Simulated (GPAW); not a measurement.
# TiP (P6_3/mmc) in GPAW: settings compared

One crystal, TiP, is run at these levels: LDA, PBEsol; tasks: single point.

All numbers are computed with GPAW 26.7.0; they aren't measurements. Logs are shortened: lines on timing, memory, paths and dates and some standing lists are left out, and cuts for length are marked. The log counts tension as positive stress, the text compression.

## (1) Starting point

It takes space group P6_3/mmc (No. 194, hexagonal). Conventional cell: a = 4.234 Å, b = 4.234 Å, c = 4.871 Å, α = 90.00°, β = 90.00°, γ = 120.00°. Ti (site symmetry -6m2) is surrounded by 5 P at 2.44 Å. Around P (site symmetry -6m2) lie 5 Ti at 2.44 Å.

The cell comes from a database or a generator and needn't be the stable form of this composition.

## (2) Single point, LDA

run.py

```python
from ase import Atoms
from ase.dft.bandgap import bandgap
from ase.io import write
from ase.units import GPa
from gpaw import GPAW, PW

atoms = Atoms(['Ti', 'Ti', 'P', 'P'],
              cell=[[4.2339101657, 0.0, 0.0],
                    [-2.1169550828, 3.6666737608, 0.0],
                    [0.0, 0.0, 4.870924]],
              scaled_positions=[[0.3333333333, 0.6666666667, 0.25],
                                [0.6666666667, 0.3333333333, 0.75],
                                [0.6666666667, 0.3333333333, 0.25],
                                [0.3333333333, 0.6666666667, 0.75]],
              pbc=True)

calc = GPAW(mode=PW(450),
            xc='LDA',
            kpts={'size': (6, 6, 5), 'gamma': True},
            occupations={'name': 'fermi-dirac', 'width': 0.05},
            nbands=33,
            maxiter=120,
            txt='gpaw.txt')
atoms.calc = calc
energy = atoms.get_potential_energy()
forces = atoms.get_forces()
stress = atoms.get_stress()
calc.write('gs.gpw')
write('result.traj', atoms)
print(f'Energy: {energy:.6f} eV')
print('Forces (eV/A):')
print(forces.round(4))
print('Stress (GPa):', (stress / GPa).round(3))
print('Fermi level:', round(calc.get_fermi_level(), 4), 'eV')
print(f'Gap: {bandgap(calc)[0]:.4f} eV, direct: {bandgap(calc, direct=True)[0]:.4f} eV')
```

Potentials or basis: the program's PAW data sets (release 1.2.1) made for this functional, pw.

Command:

```sh
$ OMP_NUM_THREADS=1 python run.py
```

gpaw.txt:

```text
__  _  _
 | _ |_)|_||  |
 |__||  | ||/\| - 26.7.0

Input parameters:
  mode=PW(ecut=450.00000000000006),
  kpts=MonkhorstPack(size=(6, 6, 5), gamma=True),
  maxiter=120,
  nbands=33,
  occupations=Occupations(name='fermi-dirac', width=0.05),
  xc=XC(name='LDA')

Diagonalizing LCAO Hamiltonian
Converting LCAO to pw mode

        P   Ti

        Ti  P

Atoms  # Å, Bohr magnetons
|   | symbol |         x |        y |        z |    initial magnetic moments |
|---|--------|-----------|----------|----------|-----------------------------|
| 0 |     Ti | -0.000000 | 2.444449 | 1.217731 | ( 0.0000,  0.0000,  0.0000) |
| 1 |     Ti |  2.116955 | 1.222225 | 3.653193 | ( 0.0000,  0.0000,  0.0000) |
| 2 |      P |  2.116955 | 1.222225 | 1.217731 | ( 0.0000,  0.0000,  0.0000) |
| 3 |      P | -0.000000 | 2.444449 | 3.653193 | ( 0.0000,  0.0000,  0.0000) |

Unit cell  # Å
| periodic |         x |        y |        z |  lengths |     angles |
|----------|-----------|----------|----------|----------|------------|
|      yes |  4.233910 | 0.000000 | 0.000000 | 4.233910 |  90.000000 |
|      yes | -2.116955 | 3.666674 | 0.000000 | 4.233910 |  90.000000 |
|      yes |  0.000000 | 0.000000 | 4.870924 | 4.870924 | 120.000000 |

Number of symmetries: 12
Symmetry operations  # r_c * U_cc + t_c -> r_c
|    | kind |            matrix            |
|----|------|------------------------------|
|  0 |  σ   |  1, 1, 0,  0,-1, 0,  0, 0, 1 |
|  1 |  S6  |  1, 1, 0, -1, 0, 0,  0, 0,-1 |
|  2 |  E   |  1, 0, 0,  0, 1, 0,  0, 0, 1 |
|  3 |  C2  |  1, 0, 0, -1,-1, 0,  0, 0,-1 |
|  4 |  C2  |  0, 1, 0,  1, 0, 0,  0, 0,-1 |
|  5 |  C3  |  0, 1, 0, -1,-1, 0,  0, 0, 1 |
|  6 |  S6  |  0,-1, 0,  1, 1, 0,  0, 0,-1 |
|  7 |  σ   |  0,-1, 0, -1, 0, 0,  0, 0, 1 |
|  8 |  σ   | -1, 0, 0,  1, 1, 0,  0, 0, 1 |
|  9 |  i   | -1, 0, 0,  0,-1, 0,  0, 0,-1 |
| 10 |  C3  | -1,-1, 0,  1, 0, 0,  0, 0, 1 |
| 11 |  C2  | -1,-1, 0,  0, 1, 0,  0, 0,-1 |

BZ-sampling:
  Number of BZ points: 180
  Number of IBZ points: 27

  Monkhorst-Pack size: [6, 6, 5]
  Monkhorst-Pack shift: [0.08333333333333333, 0.08333333333333333, 0.0]

K-points  # in reciprocal-cell coordinates
|     |                                coordinates |     weight |
|-----|--------------------------------------------|------------|
|   0 | (  0.00000000,   0.00000000,   0.00000000) | 0.00555556 |
|   1 | (  0.00000000,   0.00000000,   0.20000000) | 0.01111111 |
|   2 | (  0.00000000,   0.00000000,   0.40000000) | 0.01111111 |
|   3 | (  0.16666667,   0.00000000,  -0.40000000) | 0.03333333 |
|   4 | (  0.16666667,   0.00000000,  -0.20000000) | 0.03333333 |
|   5 | (  0.16666667,   0.00000000,   0.00000000) | 0.03333333 |
|   6 | (  0.16666667,   0.00000000,   0.20000000) | 0.03333333 |
|   7 | (  0.16666667,   0.00000000,   0.40000000) | 0.03333333 |
|   8 | (  0.33333333,  -0.16666667,   0.00000000) | 0.03333333 |
|   9 | (  0.33333333,  -0.16666667,   0.20000000) | 0.06666667 |
| ... |                                            |            |
|  26 | (  0.50000000,   0.50000000,   0.40000000) | 0.03333333 |

Plane wave coefficients: 1661
Cutoff: 450.00000000000006 eV

Spin-components: 1 (collinear spins)
Bands:           33
Projectors:      22
Spin-degeneracy: 2
Datatype:        complex128

Parallelization:
  kpt:    1
  domain: 1
  band:   1

Density:
  Valence electrons: 34.0
  Components: 1
  Grid points: [21 21 24]
  Charge: 0.0  # |e|

Potential:
  Grid points: [21 21 24]

species:
  Ti:
    name:    Titanium
    Z:       22.0
    valence: 12
    core:    10
    charge:  0.0  # [|e|]
    compensation charges:
      type: gauss
      rc: 0.38  # [Å]
      lmax: 2
    cutoffs:
      filter: 2.23  # [Å]
      core: 1.02  # [Å]
    projectors
    | kind |    occ | energy [eV] | rcut [Å] |
    |------|--------|-------------|----------|
    |   3s |  2.000 |     -62.257 |    1.270 |
    |   4s |  2.000 |      -4.593 |    1.270 |
    |   3p |  6.000 |     -38.791 |    1.058 |
    |   4p |  0.000 |      -1.536 |    1.058 |
    |   3d |  2.000 |      -4.463 |    1.058 |
    |    d |        |      22.748 |    1.058 |

    Using partial waves for Ti as LCAO basis

  P:
    name:    Phosphorus
    Z:       15.0
    valence: 5
    core:    10
    charge:  0.0  # [|e|]
    compensation charges:
      type: gauss
      rc: 0.30  # [Å]
      lmax: 2
    cutoffs:
      filter: 1.69  # [Å]
      core: 1.81  # [Å]
    projectors
    | kind |    occ | energy [eV] | rcut [Å] |
    |------|--------|-------------|----------|
    |   3s |  2.000 |     -14.015 |    0.953 |
    |   3p |  3.000 |      -5.596 |    0.953 |
    |    s |        |      13.197 |    0.953 |
    |    p |        |      21.615 |    0.953 |
    |    d |        |       0.000 |    0.953 |

    Using partial waves for P as LCAO basis

Reference energy: -64893.109734  # eV

eigensolver:
  PPCG
  Converge bands: occupied
  niter=2

density mixing:
  MSR1-Mixer
  Pratt-step length: 0.05
  Maximum mixing coefficient: 0.75
  Old densities: 10
  SVD Regularization: 0.005
  Good broyden scale: 1.0
  Trust region scale: 1.0
  Backstep threshold: 4.0
  History deletion threshold: 6.0
  Fourier metric: weight=20.0, sigma=0.015

occupation numbers:
  Fermi-Dirac:
    width: 0.0500  # eV

poisson solver:
  ecut: 3600.0000000000005  # eV

xc functional:
  name: None

convergence criteria:
- Maximum [total energy] change in last 3 cyles: 0.0005 eV / valence electron
- Maximum integral of absolute [dens]ity change: 0.0001 electrons / valence electron
- Maximum integral of absolute [eigenst]ate change: 4e-08 eV^2 / valence electron
maximum number of iterations: 120

SCF iterations
|iter     | |      energy | eigst |  dens |
|---------|-|-------------|-------|-------|
|iter:   1| |  -31.508994 | +0.29 |       |
|iter:   2| |  -31.274701 | -2.08 | -1.06 |
|iter:   3| |  -30.662135 | -1.56 | -1.12 |
|iter:   4| |  -30.639712 | -2.59 | -1.55 |
|iter:   5| |  -30.627711 | -3.04 | -1.82 |
|iter:   6| |  -30.627987c| -4.24 | -2.42 |
|iter:   7| |  -30.627985c| -5.50 | -3.16 |
|iter:   8| |  -30.627993c| -6.31 | -3.73 |
|iter:   9| |  -30.627993c| -8.09c| -4.69c|

Converged in 9 steps
Energy contributions relative to reference atoms: (reference = -64893.109734)

Energy contributions:
  Kinetic:          26.888779
  Coulomb:         -26.625210
  Zero:             -0.163373
  External:          0.000000
  Xc:              -30.714971
  Entropy:          -0.026436
  Spinorbit:         0.000000
  ----------------------------
  Free energy:     -30.641211
  Extrapolated:    -30.627993

dipole moment: (0.000002, 0.000003, 0.000004)  # |e|*Ang

Fermi level: 6.644
Eigenvalues  # (at kpt = [0.000, 0.000, 0.000])
| band index |      eig [eV] | occ [0-2] |
|------------|---------------|-----------|
|          0 |       -49.930 |     2.000 |
|        ... |               |           |
|          9 |        -3.116 |     2.000 |
|         10 |         2.665 |     2.000 |
|         11 |         3.324 |     2.000 |
|         12 |         3.324 |     2.000 |
|         13 |         3.917 |     2.000 |
|         14 |         3.917 |     2.000 |
[... 8 lines left out ...]
|         23 |         9.999 |     0.000 |
|         24 |        10.844 |     0.000 |
|        ... |               |           |
|         32 |        17.014 |     0.000 |

No gap
No difference between direct/indirect transitions

Forces  # eV/Ang
|        x |        y |        z |
|----------|----------|----------|
|  0.00000 |  0.00000 | -0.00000 |  # Ti   0
|  0.00000 | -0.00000 |  0.00000 |  # Ti   1
|  0.00000 |  0.00000 | -0.00000 |  # P    2
| -0.00000 |  0.00000 |  0.00000 |  # P    3

Stress tensor  # eV/Ang^3
|         x |         y |        z |
|-----------|-----------|----------|
|  0.036805 | -0.000000 | 0.000000 |
| -0.000000 |  0.036805 | 0.000000 |
|  0.000000 |  0.000000 | 0.041911 |

# Writing to gs.gpw (mode='')
```

Wall time 16 s (1 thread of Intel Xeon 6975P-C (Granite Rapids), shared host); peak memory 0.17 GiB.

What came out:

| Quantity | Value |
| --- | --- |
| Free energy | -30.6412 eV |
| Pressure | -6.2 GPa |
| Band gap on the k mesh | none (metal or under the smearing width) |

Stress tensor (GPa, compression positive):
```
-5.90  0.00  0.00
 0.00 -5.90  0.00
 0.00  0.00 -6.71
```

Levels at points of the mesh, in eV from the Fermi level:
```csv
k point,band 15,band 16,band 17,band 18,band 19,band 20
"(0.00, 0.00, 0.00)",-2.73,-0.50,-0.50,0.03,0.71,1.36
"(0.50, 0.50, 0.00)",-2.59,-1.07,-1.01,-0.14,0.80,0.96
```

Caveat: the cutoff is short for stress and forces, so pressures can be off by a GPa or more.

## (3) Single point, PBEsol

run.py, as its differences from that of step 2:

```diff
@@ -4,3 +4,5 @@
 from ase.units import GPa
-from gpaw import GPAW, PW
+from gpaw import GPAW, PW, setup_paths
+
+setup_paths.insert(0, '.')
 
@@ -17,3 +19,3 @@
 calc = GPAW(mode=PW(450),
-            xc='LDA',
+            xc='PBEsol',
             kpts={'size': (6, 6, 5), 'gamma': True},
```

Potentials or basis: PAW data sets generated in the run's folder for this functional, pw.

Command:

```sh
$ gpaw-setup -f PBEsol P Ti
$ OMP_NUM_THREADS=1 python run.py
```

Run time: 17 s. Hardware: 1 thread of Intel Xeon 6975P-C (Granite Rapids), shared host; peak memory 0.17 GiB.

It converged, with:

- Free energy: -29.4723 eV
- Pressure: -3.4 GPa
- Band gap on the k mesh: none (metal or under the smearing width)

Stress tensor (GPa, compression positive):
```
-3.40  0.00  0.00
 0.00 -3.40  0.00
 0.00  0.00 -3.52
```

Levels at points of the mesh, in eV from the Fermi level:
```
           k point  band 14  band 15  band 16  band 17  band 18  band 19  band 20  band 21
(0.00, 0.00, 0.00)    -2.75    -2.75    -0.51    -0.51     0.03     0.69     1.38     1.38
(0.50, 0.50, 0.00)    -2.73    -2.62    -1.10    -1.02    -0.14     0.81     0.97     1.54
```

Caveat: the cutoff is short for stress and forces, so pressures can be off by a GPa or more.
